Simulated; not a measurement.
**Na: the effect of target pressure**

Na:

```
Na
1.0
    -2.14100    2.14100    2.14100
     2.14100   -2.14100    2.14100
     2.14100    2.14100   -2.14100
Na
1
Direct
  0.00000 0.00000 0.00000
```

Alike in all runs:

* Program: an electronic-structure code
* Task: relaxation of cell and atoms
* Functional: PBE
* Potentials or basis: built-in PAW
* Cutoff: 420 eV (not typed: the program's choice for these potentials)
* k mesh: 9 × 9 × 9
* Occupations: fermi-dirac, width 0.05 eV
* Spin: no spin polarisation

Each run relaxes the cell or the atoms first.

| target pressure | relaxed volume (Å³/atom) |
| --- | --- |
| 0 GPa | 36.70 |
| 2 GPa | 30.73 |
| 5 GPa | 26.25 |
| 10 GPa | 22.32 |
| 20 GPa | ? |
| 30 GPa | 16.22 |

What does the run with target pressure 20 GPa give?

Relaxed volume 18.38 Å³/atom.

Worked out: A parabola through the other rows of the relaxed volume, of slope -0.25 Å³/atom per GPa there, gives 14.94 Å³/atom, against the run's 18.38.

Caveats: the plane-wave basis is chosen anew once the cell has moved, so the energies of steps on either side of that aren't comparable; the volume moved by over 15 % (some runs).

Timing: 6 timed runs behind this (PBE cell relaxation) took 3.2 to 7 s of wall time each (median 5.4 s), on 2 threads of Arm Neoverse N1. Launch command: `dft run input.yaml --threads 2 --pin off --max-ram 5632MiB --backend cpu --events-out ev --progress --plain --runs-dir out`. The hosts were shared with other jobs. The program was a development build.
